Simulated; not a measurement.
# OsO2 (P4_2/mnm): one cell, many starting occupations (series 2), part 2 of 2

DFT+U has many self-consistent solutions. How far apart do the states of OsO2 (P4_2/mnm) lie when only the starting occupations change? Cell and atoms stay fixed.

DFT PBE+U (U_eff = 3 eV on Os d), plane waves, PAW, no spin–orbit coupling unless a run says so. Earlier steps stand in the parts before.

### Step 5. Random orbitals: fully mixed, one electron more

Contents of input.yaml:

```yaml
crystal:
  lattice:
    - [4.50030066, 0.0, 0.0]
    - [0.0, 4.50030066, 0.0]
    - [0.0, 0.0, 3.18390046]
  atoms:
    - { symbol: Os, position: [0.0, 0.0, 0.0], spin: 5.0 }
    - { symbol: Os, position: [0.5, 0.5, 0.5], spin: 5.0 }
    - { symbol: O, position: [0.3081, 0.3081, 0.0] }
    - { symbol: O, position: [0.1919, 0.8081, 0.5] }
    - { symbol: O, position: [0.6919, 0.6919, 0.0] }
    - { symbol: O, position: [0.8081, 0.1919, 0.5] }
basis:
  ecutwfc: 420
  ecutrho_ratio: 4
kpoints:
  mp_grid: { grid: [4, 4, 6] }
hamiltonian:
  xc: pbe
  hubbard:
    sites:
      - { site: 0, l: d, u_eff: 3.0, starting_ns: [{ spin: up, occupation_matrix: s0up }, { spin: down, occupation_matrix: s0down }] }
      - { site: 1, l: d, u_eff: 3.0, starting_ns: [{ spin: up, occupation_matrix: s1up }, { spin: down, occupation_matrix: s1down }] }
    occupation_matrices:
      s0up:
        matrix:
          - [0.97, 0.0, 0.0, 0.0, 0.0]
          - [0.0, 0.97, 0.0, 0.0, 0.0]
          - [0.0, 0.0, 0.97, 0.0, 0.0]
          - [0.0, 0.0, 0.0, 0.97, 0.0]
          - [0.0, 0.0, 0.0, 0.0, 0.97]
      s0down:
        matrix:
          - [0.02, 0.0, 0.0, 0.0, 0.0]
          - [0.0, 0.02, 0.0, 0.0, 0.0]
          - [0.0, 0.0, 0.02, 0.0, 0.0]
          - [0.0, 0.0, 0.0, 0.02, 0.0]
          - [0.0, 0.0, 0.0, 0.0, 0.02]
      s1up:
        matrix:
          - [0.97, 0.0, 0.0, 0.0, 0.0]
          - [0.0, 0.97, 0.0, 0.0, 0.0]
          - [0.0, 0.0, 0.97, 0.0, 0.0]
          - [0.0, 0.0, 0.0, 0.97, 0.0]
          - [0.0, 0.0, 0.0, 0.0, 0.97]
      s1down:
        matrix:
          - [0.02, 0.0, 0.0, 0.0, 0.0]
          - [0.0, 0.02, 0.0, 0.0, 0.0]
          - [0.0, 0.0, 0.02, 0.0, 0.0]
          - [0.0, 0.0, 0.0, 0.02, 0.0]
          - [0.0, 0.0, 0.0, 0.0, 0.02]
    ns_hold: { iters: 5 }
scf:
  occupations: { method: gaussian, width: 0.05 }
  lower_state_search: "off"
  max_iter: 150
output:
  forces: true
  stress: true
  eigenvalues: true
  populations: true
  hubbard: { sites: [{ site: 0, l: d }, { site: 1, l: d }] }
magnetization:
  spin_polarized: true
```

At this filling each channel is wholly full or empty, so no choice of orbitals remains. The typed matrices put 0.97 on the chosen orbitals and 0.02 on the others, and are held for 5 cycles.

On the command line:

```bash
dft run input.yaml --threads 4 --pin off --max-ram 6144MiB --backend cpu --events-out ev --progress --plain --runs-dir out
```

Log, cut to the lines that bear on the results:

```text
Warning: RAYON_NUM_THREADS=4 ignored (pool sized by the plan → 4); use --threads N
Os: projections on atomic orbitals take those of the free atom [Kr 4d10 4f14] 5s2 5p6 5d6 6s2, of charge +0.00 (hamiltonian.pseudopotentials.projection_atoms); the dataset's partial waves leave at most 7.8e-5 of an orbital's norm unspanned inside its sphere
O: projections on atomic orbitals take those of the free atom [He] 2s2 2p4, of charge +0.00 (hamiltonian.pseudopotentials.projection_atoms); the dataset's partial waves leave at most 1.9e-8 of an orbital's norm unspanned inside its sphere
[...]
Pseudopotentials: kind: paw
Pseudopotential: Os, paw, valence charge 16, recommended cutoff 420 eV (normal), Os.paw
Pseudopotential: O, paw, valence charge 6, recommended cutoff 420 eV (normal), O.paw
Functional definition: PBE
[...]
Crystal: 6 atoms, lattice volume = 64.483 Å³
[...]
  specified occupation → Os0 d_5D up: matrix, ‖Δ‖_F = 0.8457, Tr Δ = +1.3964, displaced = 0.7040, d_λ = 0.8457; orbital distance = 0.0000
  specified occupation → Os0 d_5D dn: matrix, ‖Δ‖_F = 1.2611, Tr Δ = -2.5555, displaced = 1.2778, d_λ = 1.2611; orbital distance = 0.0000
  Os1 d_5D: site group D2h (mmm)
  Os1 d_5D up     Tr n = 3.4536  λ = 0.371 0.404 0.789 0.914 0.976  [xz 0.50 B3g(1.00) | xy 0.66 Ag(1.00) | x2-y2 1.00 B1g(1.00) | xz 0.50 B2g(1.00) | z2 0.66 Ag(1.00)]
  Os1 d_5D dn     Tr n = 2.6555  λ = 0.344 0.355 0.389 0.598 0.971  [xz 0.50 B3g(1.00) | xz 0.50 B2g(1.00) | xy 0.65 Ag(1.00) | x2-y2 1.00 B1g(1.00) | z2 0.65 Ag(1.00)]
  specified occupation → Os1 d_5D up: matrix, ‖Δ‖_F = 0.8457, Tr Δ = +1.3964, displaced = 0.7040, d_λ = 0.8457; orbital distance = 0.0000
  specified occupation → Os1 d_5D dn: matrix, ‖Δ‖_F = 1.2611, Tr Δ = -2.5555, displaced = 1.2778, d_λ = 1.2611; orbital distance = 0.0000
  Tr n, λ and their labels are of the run-group-symmetrised matrices; stabiliser: 16 of 32 elements of G0×{1,Θ} (closed), max defect 2.2e-15 at τ = 3.1e-4
```

It took 5.7 s on 4 threads of Arm Neoverse V1, shared host; peak memory 0.45 GiB.

It ends with no gap, pressure 7.6 GPa, moments in spheres Os 0.50; O 0.07 μB, largest force component 0.25 eV/Å, 16 symmetry operations imposed. The program reports that the typed filling wasn't kept.

The shells' filling, with natural orbitals sorted by occupation:

```tsv
shell	channel	electrons	over 0.8	0.2 to 0.8	under 0.2
Os 5d (atom 1)	up	3.45	2	3	0
Os 5d (atom 1)	down	2.66	1	4	0
```

### Step 6. Random orbitals: drawn by pairs, first filling

input.yaml, as its differences from that of step 5:

```diff
@@ -6,4 +6,4 @@
   atoms:
-    - { symbol: Os, position: [0.0, 0.0, 0.0], spin: 5.0 }
-    - { symbol: Os, position: [0.5, 0.5, 0.5], spin: 5.0 }
+    - { symbol: Os, position: [0.0, 0.0, 0.0], spin: 4.0 }
+    - { symbol: Os, position: [0.5, 0.5, 0.5], spin: 4.0 }
     - { symbol: O, position: [0.3081, 0.3081, 0.0] }
@@ -26,3 +26,3 @@
         matrix:
-          - [0.97, 0.0, 0.0, 0.0, 0.0]
+          - [0.495, 0.0, 0.0, 0.0, -0.475]
           - [0.0, 0.97, 0.0, 0.0, 0.0]
@@ -30,3 +30,3 @@
           - [0.0, 0.0, 0.0, 0.97, 0.0]
-          - [0.0, 0.0, 0.0, 0.0, 0.97]
+          - [-0.475, 0.0, 0.0, 0.0, 0.495]
       s0down:
@@ -40,3 +40,3 @@
         matrix:
-          - [0.97, 0.0, 0.0, 0.0, 0.0]
+          - [0.495, 0.0, 0.0, 0.0, -0.475]
           - [0.0, 0.97, 0.0, 0.0, 0.0]
@@ -44,3 +44,3 @@
           - [0.0, 0.0, 0.0, 0.97, 0.0]
-          - [0.0, 0.0, 0.0, 0.0, 0.97]
+          - [-0.475, 0.0, 0.0, 0.0, 0.495]
       s1down:
```

The typed matrices put 0.97 on the chosen orbitals and 0.02 on the others, and are held for 5 cycles.

On the command line:

```bash
dft run input.yaml --threads 4 --pin off --max-ram 6144MiB --backend cpu --events-out ev --progress --plain --runs-dir out
```

Log, cut to the lines that bear on the results:

```text
Warning: crystal.symmetry: narrowed to the stabiliser of the occupation matrices — unitary ops 16 → 8; lowered by the specified shells (site 0, l: d), (site 1, l: d); largest admitted image defect 8.9e-16, smallest excluded 9.5e-1 — at a splitting's scale: the group the occupation [...]
Warning: RAYON_NUM_THREADS=4 ignored (pool sized by the plan → 4); use --threads N
Os: projections on atomic orbitals take those of the free atom [Kr 4d10 4f14] 5s2 5p6 5d6 6s2, of charge +0.00 (hamiltonian.pseudopotentials.projection_atoms); the dataset's partial waves leave at most 7.8e-5 of an orbital's norm unspanned inside its sphere
O: projections on atomic orbitals take those of the free atom [He] 2s2 2p4, of charge +0.00 (hamiltonian.pseudopotentials.projection_atoms); the dataset's partial waves leave at most 1.9e-8 of an orbital's norm unspanned inside its sphere
[...]
[... 4 set-up lines as earlier in the session ...]
[...]
Crystal: 6 atoms, lattice volume = 64.483 Å³
Basis set: ecut = 420 eV, 1243 PW (Γ), exchange–correlation on 64×64×48 points (8 copies of the dense FFT grid, shifted against one another)
[...]
WARN: the starting moments were not kept: 1 of 2 ended reversed and 1 kept their direction, counting a site from 0.1 of the cell's largest site moment. The largest reversed, site 1 (counted from 0, in the order of the report's site_moments_mub), started with +4.0 μB and closes at -8.2e-1 [...]
WARN: hamiltonian.hubbard: on 4 of 4 specified blocks the occupation matrix of this SCF's result fails the test of the specified filling. At site 0 ↑ (sites count from 0 in the list of atoms of the cell that this SCF solves) the least filled combination of the orbitals specified full has [...]
     5      O      6.6873     0.0059
  spilling = 0.003957 (of n_electrons = 56.000000)
--- Occupation matrices: 2 shells (run DFT+U table (all-electron-ortho-atomic); ε = 1.89e-3) ---
  Os0 d_5D: site group D2h (mmm)
  Os0 d_5D up     Tr n = 3.6762  λ = 0.375 0.420 0.949 0.957 0.976  [xz 0.50 B3g(1.00) | xy 0.65 Ag(1.00) | x2-y2 1.00 B1g(1.00) | xz 0.50 B2g(1.00) | z2 0.65 Ag(1.00)]
  Os0 d_5D dn     Tr n = 2.3465  λ = 0.271 0.355 0.356 0.393 0.971  [xz 0.50 B2g(1.00) | 2× x2-y2 0.50 B1g(0.50) | xy 0.66 Ag(1.00) | z2 0.66 Ag(1.00)]
  specified occupation → Os0 d_5D up: matrix, ‖Δ‖_F = 1.2440, Tr Δ = +0.2238, displaced = 1.0599, d_λ = 0.6552; orbital distance = 1.4142
  specified occupation → Os0 d_5D dn: matrix, ‖Δ‖_F = 1.1543, Tr Δ = -2.2465, displaced = 1.1232, d_λ = 1.1543; orbital distance = 0.0000
  Os1 d_5D: site group D2h (mmm)
  Os1 d_5D up     Tr n = 2.3610  λ = 0.291 0.351 0.355 0.393 0.971  [xz 0.50 B2g(1.00) | x2-y2 1.00 B1g(1.00) | xz 0.50 B3g(1.00) | xy 0.65 Ag(1.00) | z2 0.65 Ag(1.00)]
  Os1 d_5D dn     Tr n = 3.6685  λ = 0.371 0.418 0.949 0.954 0.976  [xz 0.50 B3g(1.00) | xy 0.65 Ag(1.00) | x2-y2 1.00 B1g(1.00) | xz 0.50 B2g(1.00) | z2 0.65 Ag(1.00)]
  specified occupation → Os1 d_5D up: matrix, ‖Δ‖_F = 1.1781, Tr Δ = +1.5390, displaced = 1.1754, d_λ = 1.0808; orbital distance = 1.4142
  specified occupation → Os1 d_5D dn: matrix, ‖Δ‖_F = 1.7122, Tr Δ = -3.5685, displaced = 1.7843, d_λ = 1.7122; orbital distance = 0.0000
  Tr n, λ and their labels are of the run-group-symmetrised matrices; stabiliser: 8 of 32 elements of G0×{1,Θ} (closed), max defect 2.0e-15 at τ = 4.0e-4
```

Run time: 11 s. Hardware: 4 threads of Arm Neoverse V1, shared host; peak memory 0.47 GiB.

It ends with no gap, pressure 10.0 GPa, moments in spheres Os 0.83, -0.82 μB, largest force component 0.28 eV/Å, 8 symmetry operations imposed. The program reports that the typed filling wasn't kept.

The shells' filling, with natural orbitals sorted by occupation:

```tsv
shell	channel	electrons	over 0.8	0.2 to 0.8	under 0.2
Os 5d (atom 1)	up	3.68	3	2	0
Os 5d (atom 1)	down	2.35	1	4	0
Os 5d (atom 2)	up	2.36	1	4	0
Os 5d (atom 2)	down	3.67	3	2	0
```

### Step 7. Results

This closing draws on all 2 parts.

Energies count from the lowest free state and have the smearing extrapolated to zero.

| start | energy (meV/atom) | gap (eV) | pressure (GPa) | largest moment (μB) | SCF cycles | time |
| --- | --- | --- | --- | --- | --- | --- |
| random orbitals: fully mixed, first filling | 0.0 | metal | 10.0 | 0.83 | 51 | 61 s |
| from atoms, default search (earlier series) | 0.0 | metal | 10.0 | 0.83 | 79 | 2.1 min |
| random orbitals: drawn by pairs, first filling | 0.0 | metal | 10.0 | 0.83 | 51 | 11 s |
| random orbitals: single harmonics, second filling | 54.2 | metal | 5.2 | 0.02 | 47 | 29 s |
| random orbitals: fully mixed, one electron more | 81.5 | metal | 7.6 | 0.50 | 25 | 5.7 s |
| random orbitals: single harmonics, first filling | 81.5 | metal | 7.6 | 0.50 | 23 | 5.6 s |

The 6 free runs end at 3 energies more than 1 meV/atom apart (states closer than that can still differ), spread over 82 meV/atom; the lowest came from «random orbitals: fully mixed, first filling» and 2 more starts. The run with the program's default settings reaches the lowest one found. The lowest state found need not be the ground state, and the geometry wasn't relaxed for any of them. Spin–orbit coupling is left out.
